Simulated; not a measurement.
# FeAs2 (Lollingite) (Pnnm): a series of runs

One crystal, FeAs2 (Lollingite), is run at these levels: BLYP+D4, PBE; tasks: relaxation of cell and atoms, single point.

Everything below comes from runs of the program. Logs are shortened: lines on timing, memory, paths and dates and some standing lists are left out, and cuts for length are marked.

## 1. Starting point

The structure is orthorhombic, space group Pnnm (No. 58). The conventional cell has a = 5.301 Å, b = 5.986 Å, c = 2.882 Å, α = 90.00°, β = 90.00°, γ = 90.00°. As (site symmetry m) has 3 Fe at 2.36 to 2.39 Å and 1 As at 2.49 Å as nearest neighbours. Fe (site symmetry 2/m) has 6 As at 2.36 to 2.39 Å as nearest neighbours.

## 2. Relaxation of cell and atoms, BLYP+D4, collinear spin, ferromagnetic start

File input.yaml:

```yaml
crystal:
  lattice:
    - [5.3012, 0.0, 0.0]
    - [0.0, 5.9858, 0.0]
    - [0.0, 0.0, 2.8822]
  atoms:
    - { symbol: As, position: [0.3237, 0.8624, 0.5] }
    - { symbol: As, position: [0.6763, 0.1376, 0.5] }
    - { symbol: As, position: [0.8237, 0.6376, 0.0] }
    - { symbol: As, position: [0.1763, 0.3624, 0.0] }
    - { symbol: Fe, position: [0.5, 0.5, 0.5], spin: 3.0 }
    - { symbol: Fe, position: [0.0, 0.0, 0.0], spin: 3.0 }
hamiltonian:
  xc: blyp
  pseudopotentials: { kind: paw }
  dispersion: d4
magnetization:
  spin_polarized: true
kpoints:
  mp_grid: { grid: [5, 5, 9] }
scf:
  occupations: { method: fermi_dirac, width: 0.05 }
output:
  forces: true
  stress: true
relax:
  f_tol: 0.01
  max_steps: 40
  cell: { stress_tol: 0.05 }
```

Potentials or basis: built-in PAW.

Run with:

```bash
$ dft run input.yaml --threads 2 --pin off --max-ram 5632MiB --backend cpu --events-out ev --progress --plain --runs-dir out
```

Output:

```text
Warning: RAYON_NUM_THREADS=2 ignored (pool sized by the plan → 2); use --threads N
Engine: dft, x86_64-unknown-linux-gnu
Pseudopotentials: kind: paw
Pseudopotential: As, paw, valence charge 15, recommended cutoff 420 eV (normal), As.paw
Pseudopotential: Fe, paw, valence charge 16, recommended cutoff 420 eV (normal), Fe.paw
Functional definition: BLYP
  parameter beta = 0.0042
  parameter a = 0.04918
  parameter b = 0.132
  parameter c = 0.2533
  parameter d = 0.349
  exchange = b88_x(beta = beta)
  correlation = lyp_c(a = a, b = b, c = c, d = d)
Crystal: 6 atoms, lattice volume = 91.458 Å³
Basis set: ecut = 420 eV, 1781 PW (Γ), exchange–correlation on 72×90×40 points (8 copies of the dense FFT grid, shifted against one another)
Bands: 59, of which v1, the nominal top of the filled ones, is band 46 counted from 1 (45 counted from 0)
Symmetry: 8 space group operations
Space group: Pnnm (ITA 58), of the structure as read, at distance tolerance 4.5e-5 Å
Magnetic group: BNS 58.393 (UNI 491), of the structure as read, at distance tolerance 4.5e-5 Å
k-points: 45 of 225
Non-local potential: As, projectors of the file, l = 0: 2, l = 1: 2, l = 2: 3, l = 3: 1
Non-local potential: Fe, projectors of the file, l = 0: 3, l = 1: 2, l = 2: 3, l = 3: 1
PAW form: soft (Blöchl's): semilocal exchange-correlation on the pseudo side does not see the compensation charge
PAW frozen core: As, regenerated for the run's functional, and the local potential with it (the file was generated under x = pbe(κ = 0.804, μ = 0.2195149727645171), c = pbe(β = 0.06672455060314922))
PAW frozen core: Fe, regenerated for the run's functional, and the local potential with it (the file was generated under x = pbe(κ = 0.804, μ = 0.2195149727645171), c = pbe(β = 0.06672455060314922))
PAW one-centre angular grid: As, 590 points (default); XC on 64 Gauss nodes
PAW one-centre angular grid: Fe, 590 points (default); XC on 64 Gauss nodes
Initial density: superposition of atomic densities (chi_scale 0.1, normalization cell)
Starting moments: Σ|m| = 6 μB on 2 of 6 sites
Initial wavefunctions: pseudopotential atomic-orbital guess
Functional: x = b88, c = lyp
iter 1 solved again at ethr=1.50e-3 eV; its pass at ethr=3.10e-3 eV (dr2=1.38e0 eV) is discarded
SCF iter   1: F=—  HF=-28445.407071 eV  |F-HF|=—  |Δ(HF+E_count)|=         —  Δρ=4.05e-2 (↑4.05e-2 ↓2.98e-2)  dr2=1.40e0  dr2_m=6.69e-1  M=3.711 μB ∫|m|=5.329 μB  β_m=0.30  ethr=1.50e-3  ⟨swp⟩=1.2  Hψ=23839  notcnv=0
Mixer restart at iter 1: flushing history
preconditioner: auto → Kerker (q_TF=auto, 2.731 Å⁻¹)  [metal: Δε(μ)=0.013 eV  Ē_g=9.570 eV  σ=0.050 eV  W_gap=0.06  n_scr=38 (ndim 8)  ℏωp=23.3 eV  f_vac=0.000  D(μ)=4.51/eV (n_scr^D=38)]
spin=Collinear: Kerker preconditioning applied to the charge; magnetization (m = ρ↑ − ρ↓) channel mixes plain (no charge-response kernel on spin).
SCF iter   2: F=—  HF=-28445.941301 eV  |F-HF|=—  |Δ(HF+E_count)|=   5.34e-1  Δρ=3.55e-2 (↑2.81e-2 ↓3.55e-2)  dr2=1.36e0  dr2_m=6.60e-1  M=3.363 μB ∫|m|=5.040 μB  β_m=0.65  ethr=1.50e-3  ⟨swp⟩=2.0  Hψ=6368  notcnv=0
[... 93 lines left out ...]
SCF iter   7: F=-28449.536947 eV  HF=-28449.536947 eV  |F-HF|=5.82e-11  |Δ(HF+E_count)|=  7.28e-12  Δρ=1.12e-7 (↑1.12e-7 ↓1.12e-7)  dr2=5.79e-11  dr2_m=3.39e-17  M=0.000 μB ∫|m|=0.000 μB  ethr=1.00e-12  ⟨swp⟩=3.0  Hψ=17179  notcnv=0
the starting moments were not kept: the SCF closed with an absolute magnetisation of 9.7e-9 μB, where they sum to 6 μB in size (2 sites). That is at most 0.1 of that sum. Measured as dr2_m measures the in/out step, that magnetisation stands 4.1e-17 eV from none, at or under the dr2_threshold of 6.0e-11 eV: it is no larger than a step whose dr2_m would equal this threshold.
SCF 6 converged in 7 iterations: F = -28449.536947 eV  dr2 = 5.79e-11
relax step   6: F+E_penalty+E_count = -28449.53694732 eV  Δ(F+E_penalty+E_count) = -2.937e-5 eV  max|allowed force component| = 1.542e-3 eV/Å  Δτ_max = 0.0000 Å  P = -0.028 GPa  Ω = 91.509 Å³  stress off target by 4.21e-2 GPa  SCF on the basis re-selected at this cell (its energy is not comparable with the rows above)  (7 SCF iters)
basis re-selected at this cell: Δ(F+E_penalty+E_count) = -2.937e-5 eV, ΔP = +0.000 GPa vs the last step (what re-selecting the basis moved, of the pressure what is left beyond the Pulay correction that the steps carried, after the strain that the cell walked since its last selection, with what the two solves' SCF thresholds leave and, on support functions, any second-order correction that the steps lacked; it is no measure of the basis error at this ecutwfc). This SCF's stress stands 4.21e-2 GPa from its target on what of the cell is left free (relax.cell.stress_tol is 5.00e-2 GPa) and its largest allowed force component is 1.54e-3 eV/Å (relax.f_tol is 1.00e-2 eV/Å): within both
SCF converged after 7 iterations
Magnetization: 0.0000 μB (46.0000 up, 46.0000 down)
Absolute magnetization: 0.0000 μB (∫|ρ↑−ρ↓|, with the PAW one-centre terms)
Spin contamination: 0.0000 ħ² per cell (⟨S²⟩ above its minimum at these occupations)
Per-site moments (μB) at R_I (Å): [(2.0904486319420304e-10, 0.97549683415654), (2.0904444231029248e-10, 0.97549683415654), (2.0904497337314327e-10, 0.9754968341565398), (2.0904479543080478e-10, 0.9754968341565398), (-3.789323803334688e-10, 0.97549683415654), (-3.789322977889986e-10, 0.9754968341565398)]
Free energy (F): -28449.536947 eV
Harris-Foulkes:  -28449.536947 eV  (|F-HF|=5.82e-11)
Internal energy: -28449.534969 eV  (E = F + TS)
E sigma→0 (E₀):  -28449.535958 eV
Entropy (-TS):   -0.001978 eV (-0.330 meV/atom)
Fermi energy:    15.164471 eV
--- Per-component energies (eV) ---
  E_band       = -1160.885061
  E_kinetic    = 1134.093342
  E_local      = -10534.863660  (includes V_loc(G=0)·N_el)
  E_nonlocal   = -2263.586377
  E_hartree    = 5391.572758
  E_xc         = -549.847523
  E_vxc        = -615.721945  (∫ρ·V_xc dr)
  E_paw        = -10141.199298  (= ΣΔE_a)
  E_vpaw       = 336.047036  (= ΣTr[D̂ρ^β])
  E_aug_tail   = 0.001632  (compensation charges beyond the density's cutoff)
  E_ewald      = -11480.839291
  E_disp       = -5.668930  (pairwise vdW)
  E_core_change = 0.802377  (= ΣΔE_core)
  E_smearing   = -0.001978  (= −TS)
  E_closure    = 0.000000  (closes the sum)
  Σ components = -28449.536947   (vs F -28449.536947, Δ=0.00e0)
--- Forces (eV/Å), atoms counted from 1 ---
  atom   1  As     0.00115948     0.00154213     0.00000000
  atom   2  As    -0.00115948    -0.00154213     0.00000000
  atom   3  As     0.00115948    -0.00154213     0.00000000
  atom   4  As    -0.00115948     0.00154213     0.00000000
  atom   5  Fe     0.00000000     0.00000000     0.00000000
  atom   6  Fe    -0.00000000    -0.00000000     0.00000000
  max |Σ_I F_I| component: 1.08e-18 eV/Å
--- Stress (GPa, compression-positive) ---
       -0.037660       0.000000       0.000000
        0.000000      -0.042129       0.000000
        0.000000       0.000000      -0.004556
  P = ⅓ Tr σ = -0.0281 GPa (-0.281 kbar)
--- Relaxed structure (5 steps of the walk, 5 accepted, 1 SCFs on fresh bases) ---
  F+E_penalty+E_count = -28449.53694732 eV   max|allowed force component| = 1.542e-3 eV/Å   (the final SCF, on the basis selected at the relaxed cell)
  cell:  # Å, volume = 91.5092 Å³
    - [5.282655185961485, 0.0, 0.0]
    - [0.0, 5.985771048794278, 0.0]
    - [0.0, 0.0, 2.8939602619127385]
  atoms:
    - { symbol: As, position: [0.32122530344182865, 0.8622056428381548, 0.5000000000000001] }
    - { symbol: As, position: [0.6787746965581714, 0.13779435716184532, 0.5000000000000001] }
    - { symbol: As, position: [0.8212253034418285, 0.6377943571618453, 0.0] }
    - { symbol: As, position: [0.1787746965581714, 0.3622056428381547, 0.0] }
    - { symbol: Fe, position: [0.5000000000000001, 0.5000000000000001, 0.5000000000000001] }
    - { symbol: Fe, position: [-5.709520608268632e-20, 6.03763447094515e-21, 0.0] }
```

Wall time 29 s (2 threads of AMD EPYC 9R45 (Zen 5), shared host); peak memory 0.72 GiB.

What came out:

| Quantity | Value |
| --- | --- |
| Free energy | -28449.5369 eV |
| Relaxed volume | 15.25 Å³/atom |
| Relaxed cell | a = 5.283 Å, b = 5.986 Å, c = 2.894 Å, α = 90.00°, β = 90.00°, γ = 90.00° |
| Space group after relaxing (to 0.05 Å) | Pnnm (No. 58) |
| Energy gained by relaxing | 1.1 meV/atom |
| Ionic steps | 6 |
| Pressure after relaxing | 0.0 GPa |
| Net moment | 0.00 μB per cell |
| Absolute moment | 0.00 μB per cell |

Step by step:
| step | energy change (eV) | largest force (eV/Å) | volume (Å³) |
| --- | --- | --- | --- |
| 1 | 0.0000 | 0.1996 | 91.46 |
| 2 | -0.0056 | 0.0320 | 91.74 |
| 3 | -0.0065 | 0.0106 | 91.46 |
| 4 | -0.0065 | 0.0044 | 91.48 |
| 5 | -0.0065 | 0.0019 | 91.51 |
| 6 | -0.0065 | 0.0019 | 91.51 |

Final structure:
```yaml
crystal:
  lattice:
    - [5.28266, 0.00000, 0.00000]
    - [0.00000, 5.98577, 0.00000]
    - [0.00000, 0.00000, 2.89396]
  atoms:
    - { symbol: As, position: [0.32123, 0.86221, 0.50000] }
    - { symbol: As, position: [0.67877, 0.13779, 0.50000] }
    - { symbol: As, position: [0.82123, 0.63779, 0.00000] }
    - { symbol: As, position: [0.17877, 0.36221, 0.00000] }
    - { symbol: Fe, position: [0.50000, 0.50000, 0.50000] }
    - { symbol: Fe, position: [0.00000, 0.00000, 0.00000] }
```

Caveat: the starting moments collapsed, and a magnetic state may lie lower; the plane-wave basis is chosen anew once the cell has moved, so the energies of steps on either side of that aren't comparable; the PAW data sets come from PBE, with cores solved anew for the run's functional, which leaves a small shift of forces and pressure; the starting moments weren't kept.

## 3. Single point, PBE, collinear spin, ferromagnetic start

Changes to input.yaml since step 2:

```diff
@@ -13,5 +13,4 @@
 hamiltonian:
-  xc: blyp
+  xc: pbe
   pseudopotentials: { kind: paw }
-  dispersion: d4
 magnetization:
@@ -21,3 +20,3 @@
 scf:
-  occupations: { method: fermi_dirac, width: 0.05 }
+  occupations: { method: gaussian, width: 0.015 }
 output:
@@ -25,5 +24,2 @@
   stress: true
-relax:
-  f_tol: 0.01
-  max_steps: 40
-  cell: { stress_tol: 0.05 }
+  eigenvalues: true
```

Potentials or basis: built-in PAW.

Run with:

```bash
$ dft run input.yaml --threads 2 --pin off --max-ram 5632MiB --backend cpu --events-out ev --progress --plain --runs-dir out
```

Output:

```text
Warning: RAYON_NUM_THREADS=2 ignored (pool sized by the plan → 2); use --threads N
Engine: dft, x86_64-unknown-linux-gnu
Pseudopotentials: kind: paw
Pseudopotential: As, paw, valence charge 15, recommended cutoff 420 eV (normal), As.paw
[... 77 lines left out ...]
--- Stress (GPa, compression-positive) ---
        0.183961       0.000000       0.000000
        0.000000       0.496729       0.000000
        0.000000       0.000000       0.113190
  P = ⅓ Tr σ = 0.2646 GPa (2.646 kbar)
--- Band table (eV; the first three rows and the last of 90) ---
  k-point 0 ↑: bands = ["-71.7990", "-71.7989", "-38.0410", "-38.0410", "-37.9783", "-37.9780", "-37.6373", "-37.6369", "-20.9426", "-20.9397", "-20.8917", "-20.8857", "-20.8847", "-20.8839", "-20.8595", "-20.8562", "-20.8097", "-20.8067", "-20.8066", "-20.8019", "-20.7991", "-20.7961", "-20.7944", "-20.7914", "-20.7675", "-20.7611", "-20.7455", "-20.7394", "0.2204", "2.7549", "3.7434", "4.2235", "8.3683", "9.3050", "10.5590", "11.0685", "11.3895", "11.9277", "13.0001", "13.3703", "13.5099", "13.5247", "14.0144", "14.3911", "14.3952", "14.4720", "16.2255", "17.0821", "18.8195", "19.3537", "19.3656", "19.5433", "20.9612", "21.0345", "21.3474", "23.0748", "23.5963", "25.6298", "25.6598"]
  k-point 1 ↑: bands = ["-71.7984", "-71.7983", "-38.0478", "-38.0478", "-37.9775", "-37.9772", "-37.6367", "-37.6363", "-20.9379", "-20.9351", "-20.8937", "-20.8880", "-20.8787", "-20.8779", "-20.8609", "-20.8578", "-20.8113", "-20.8085", "-20.8084", "-20.8042", "-20.7988", "-20.7943", "-20.7943", "-20.7898", "-20.7671", "-20.7610", "-20.7450", "-20.7394", "0.4269", "2.9289", "3.9183", "4.3850", "8.5965", "9.4864", "10.6023", "11.2538", "11.4541", "12.0113", "12.8089", "13.3486", "13.4798", "13.4820", "14.0035", "14.2135", "14.3477", "14.3691", "15.7504", "16.3379", "17.8407", "18.6279", "19.5773", "19.7066", "19.7235", "19.7907", "21.2929", "23.2361", "24.9218", "25.7112", "26.0716"]
  k-point 2 ↑: bands = ["-71.7971", "-71.7970", "-38.0650", "-38.0649", "-37.9756", "-37.9754", "-37.6351", "-37.6348", "-20.9262", "-20.9239", "-20.8986", "-20.8939", "-20.8646", "-20.8635", "-20.8626", "-20.8619", "-20.8152", "-20.8131", "-20.8130", "-20.8098", "-20.7980", "-20.7943", "-20.7892", "-20.7856", "-20.7659", "-20.7609", "-20.7439", "-20.7394", "1.0360", "3.4138", "4.4256", "4.8477", "9.2552", "9.9967", "10.6583", "11.5628", "11.5933", "11.6925", "12.2312", "12.9907", "13.0948", "13.4344", "13.8945", "13.9591", "14.0707", "14.2110", "14.9052", "15.9232", "16.2687", "17.2579", "17.4991", "19.4070", "19.4121", "19.9805", "21.7310", "22.0851", "23.9439", "24.3801", "25.1246"]
  k-point 44 ↓: bands = ["-71.7945", "-71.7945", "-38.0971", "-38.0971", "-37.9720", "-37.9720", "-37.6321", "-37.6320", "-20.9079", "-20.9076", "-20.9033", "-20.9028", "-20.8716", "-20.8715", "-20.8359", "-20.8356", "-20.8235", "-20.8232", "-20.8190", "-20.8189", "-20.7956", "-20.7954", "-20.7756", "-20.7755", "-20.7617", "-20.7616", "-20.7418", "-20.7416", "3.8005", "3.9103", "5.7418", "5.7778", "8.7436", "8.9688", "9.5912", "9.7434", "11.7463", "11.8863", "12.1679", "12.2612", "13.0252", "13.3295", "13.7634", "13.7989", "14.3414", "14.4322", "15.1852", "15.2554", "16.7579", "16.8740", "17.6889", "18.0244", "18.6794", "19.0636", "20.6683", "21.0419", "21.7781", "21.9938", "22.4353"]
```

It took 7.7 s on 2 threads of AMD EPYC 9R45 (Zen 5), shared host; peak memory 0.67 GiB.

What came out:

| Quantity | Value |
| --- | --- |
| Free energy | -28387.0922 eV |
| Pressure | 0.3 GPa |
| Largest force | 0.256 eV/Å |
| Band gap on the k mesh | 0.32 eV, indirect (least direct gap 0.53 eV) |
| Net moment | 0.00 μB per cell |
| Absolute moment | 0.00 μB per cell |

Forces on the atoms (eV/Å):
```
As  -0.220 -0.130  0.000
As   0.220  0.130  0.000
As  -0.220  0.130  0.000
As   0.220 -0.130  0.000
Fe   0.000  0.000  0.000
Fe   0.000  0.000  0.000
```

Stress tensor (GPa, compression positive):
```
0.18 0.00 0.00
0.00 0.50 0.00
0.00 0.00 0.11
```

Levels at points of the mesh, in eV from the valence-band top:
Spin up:
| k point | band 44 | band 45 | band 46 | band 47 | band 48 | band 49 |
| --- | --- | --- | --- | --- | --- | --- |
| (0.00, 0.00, 0.00) | -0.17 | -0.17 | -0.09 | 1.66 | 2.52 | 4.26 |
Spin down:
```tsv
k point	band 43	band 44	band 45	band 46	band 47	band 48	band 49	band 50
(0.00, 0.00, 0.00)	-0.55	-0.17	-0.17	-0.09	1.66	2.52	4.26	4.79
```

Caveat: the starting moments collapsed, and a magnetic state may lie lower; odd divisions of the mesh miss points on the zone boundary, where band edges often lie, so the gap on the mesh can be too wide; the starting moments weren't kept. As with any semilocal functional, this PBE gap is likely too small.
